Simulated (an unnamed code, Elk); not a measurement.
Files that Elk wrote for CeMg, in atomic units. Computed with Elk 11.2.3 with local patches, DFT, PBE, all-electron APW+lo, Dirac cores, scalar-relativistic bands.

```xyz
2
Lattice="3.8387 0.0000 0.0000 0.0000 3.8387 0.0000 0.0000 0.0000 3.8387" Properties=species:S:1:pos:R:3 pbc="T T T"
Ce    1.9194    1.9194    1.9194
Mg    0.0000    0.0000    0.0000
```

The cell is the one relaxed in the Materials Project (mp-1062), not relaxed further here; entries there can be hypothetical.

Sampling and basis: a Γ-centred 8×8×8 k mesh, Fermi–Dirac smearing of 0.0816 eV, R·Kmax = 8 on the mean sphere radius, lmax = 10, no spin polarisation; Elk's stock basis has no local orbital for empty d or f shells, so empty levels can lie too high; the unnamed code's LAPW agrees with Elk's plain run of this crystal in finding no gap (where the two part, Elk's levels and gaps are left out).

Semilocal functionals without a Hubbard term describe localised f shells poorly; where the shell is localised, the real material differs.

EVALCORE.OUT

```
Species :    1 (Ce), atom :    1
 n =  1, l =  0, k =  1 :   -1478.203561    
 n =  2, l =  0, k =  1 :   -236.2024091    
 n =  2, l =  1, k =  1 :   -222.9718002    
 n =  2, l =  1, k =  2 :   -206.5591388    
 n =  3, l =  0, k =  1 :   -50.50994578    
 n =  3, l =  1, k =  1 :   -44.91009117    
 n =  3, l =  1, k =  2 :   -41.68467505    
 n =  3, l =  2, k =  2 :   -31.89968618    
 n =  3, l =  2, k =  3 :   -31.20713445    
 n =  4, l =  0, k =  1 :   -9.858966868    
 n =  4, l =  1, k =  1 :   -7.779122612    
 n =  4, l =  1, k =  2 :   -7.086070678    
 n =  4, l =  2, k =  2 :   -3.672538179    
 n =  4, l =  2, k =  3 :   -3.551041640    
Species :    2 (Mg), atom :    1
 n =  1, l =  0, k =  1 :   -45.87101930
```

LINENGY.OUT

```
Species : 1 (Ce), atom : 1
 APW functions :
  l = 0, energy derivative = 0 :   0.1500000000    
  l = 1, energy derivative = 0 :   0.1500000000    
  l = 2, energy derivative = 0 :   0.1500000000    
  l = 3, energy derivative = 0 :   0.1500000000    
  l = 4, energy derivative = 0 :   0.1500000000    
  l = 5, energy derivative = 0 :   0.1500000000    
  l = 6, energy derivative = 0 :   0.1500000000    
  l = 7, energy derivative = 0 :   0.1500000000    
  l = 8, energy derivative = 0 :   0.1500000000    
  l = 9, energy derivative = 0 :   0.1500000000    
  l = 10, energy derivative = 0 :   0.1500000000    
 local-orbital functions :
  l.o. = 1, l = 0, energy derivative = 0 :   0.1500000000    
  l.o. = 1, l = 0, energy derivative = 1 :   0.1500000000    
  l.o. = 2, l = 1, energy derivative = 0 :   0.1500000000    
  l.o. = 2, l = 1, energy derivative = 1 :   0.1500000000    
  l.o. = 3, l = 2, energy derivative = 0 :   0.1500000000    
  l.o. = 3, l = 2, energy derivative = 1 :   0.1500000000    
  l.o. = 4, l = 3, energy derivative = 0 :   0.1500000000    
  l.o. = 4, l = 3, energy derivative = 1 :   0.1500000000    
  l.o. = 5, l = 0, energy derivative = 0 :   0.1500000000    
  l.o. = 5, l = 0, energy derivative = 0 :   -1.025481371    
  l.o. = 6, l = 1, energy derivative = 0 :   0.1500000000    
  l.o. = 6, l = 1, energy derivative = 0 :  -0.3655128622    
  l.o. = 7, l = 3, energy derivative = 0 :   0.1500000000    
  l.o. = 7, l = 3, energy derivative = 1 :   0.1500000000    
  l.o. = 7, l = 3, energy derivative = 2 :   0.1500000000    
Species : 2 (Mg), atom : 1
 APW functions :
  l = 0, energy derivative = 0 :   0.1500000000    
  l = 1, energy derivative = 0 :   0.1500000000    
  l = 2, energy derivative = 0 :   0.1500000000    
  l = 3, energy derivative = 0 :   0.1500000000    
  l = 4, energy derivative = 0 :   0.1500000000    
  l = 5, energy derivative = 0 :   0.1500000000    
  l = 6, energy derivative = 0 :   0.1500000000    
  l = 7, energy derivative = 0 :   0.1500000000    
  l = 8, energy derivative = 0 :   0.1500000000    
  l = 9, energy derivative = 0 :   0.1500000000    
  l = 10, energy derivative = 0 :   0.1500000000    
 local-orbital functions :
  l.o. = 1, l = 0, energy derivative = 0 :   0.1500000000    
  l.o. = 1, l = 0, energy derivative = 1 :   0.1500000000    
  l.o. = 2, l = 1, energy derivative = 0 :   0.1500000000    
  l.o. = 2, l = 1, energy derivative = 1 :   0.1500000000    
  l.o. = 3, l = 0, energy derivative = 0 :   0.1500000000    
  l.o. = 3, l = 0, energy derivative = 0 :   -2.521524862    
  l.o. = 4, l = 1, energy derivative = 0 :   0.1500000000    
  l.o. = 4, l = 1, energy derivative = 0 :   -1.299521036    
  l.o. = 5, l = 1, energy derivative = 0 :   0.1500000000    
  l.o. = 5, l = 1, energy derivative = 1 :   0.1500000000    
  l.o. = 5, l = 1, energy derivative = 2 :   0.1500000000
```

**Question.** The reference level, the Fermi level, lies at 0.24372 Ha. How far below it, in eV, is the 3d3/2 level of the first atom?

**Answer.** 874.67 eV.

Wall time with 2 atoms in the input: unnamed code, 23 s, on one thread (processor not recorded). Time covers all that its run computed. The unnamed code was a development build.
